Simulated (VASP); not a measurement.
A run of VASP 6.6.1 is set up as follows.

The input INCAR:

```
SYSTEM = TiRu
PREC     = Accurate       ! precision mode
ENCUT    = 520            ! plane-wave cutoff, eV
EDIFF    = 1E-6           ! SCF threshold, eV
ISMEAR   = 0              ! smearing method
SIGMA    = 0.1            ! smearing width, eV
LREAL    = .FALSE.        ! projectors in reciprocal space
LASPH    = .TRUE.         ! aspherical terms in the spheres
NELM     = 80             ! most SCF steps
ALGO     = Fast           ! electronic algorithm
ISIF     = 2              ! what is computed and relaxed
LWAVE    = .FALSE.        ! write WAVECAR
LCHARG   = .FALSE.        ! write CHGCAR
GGA      = PS             ! functional
NBANDS   = 20             ! bands
```

Contents of KPOINTS:

```
regular mesh
0
G
  14 14 14
  0 0 0
```

The input POSCAR:

```
TiRu
1.0
    3.0608046600      0.0000000000      0.0000000000
    0.0000000000      3.0608046600      0.0000000000
    0.0000000000      0.0000000000      3.0608046600
Ti Ru
1 1
Direct
    0.5000000000      0.5000000000      0.5000000000
    0.0000000000      0.0000000000      0.0000000000
```

Potentials or basis: VASP PAW PBE potentials, release 64 (Ti_sv, Ru_pv).

Run with:

```console
$ cat potpaw_PBE.64/Ti_sv/POTCAR potpaw_PBE.64/Ru_pv/POTCAR > POTCAR
$ mpirun -np 1 vasp_std > vasp.out
```

Question: Predict the pressure.

Answer: -3.5 GPa.

Question: What does it give for the band gap on the k mesh?

Answer: None (metal or under the smearing width).

Caveat: the PAW data sets were made with another functional, which shifts forces and pressure a little.

The PBEsol single point behind this (2 atoms in its input) took 49 s (wall time) on one MPI rank of Intel Xeon Platinum 8559C (Emerald Rapids). The host was shared, so the time is rough.
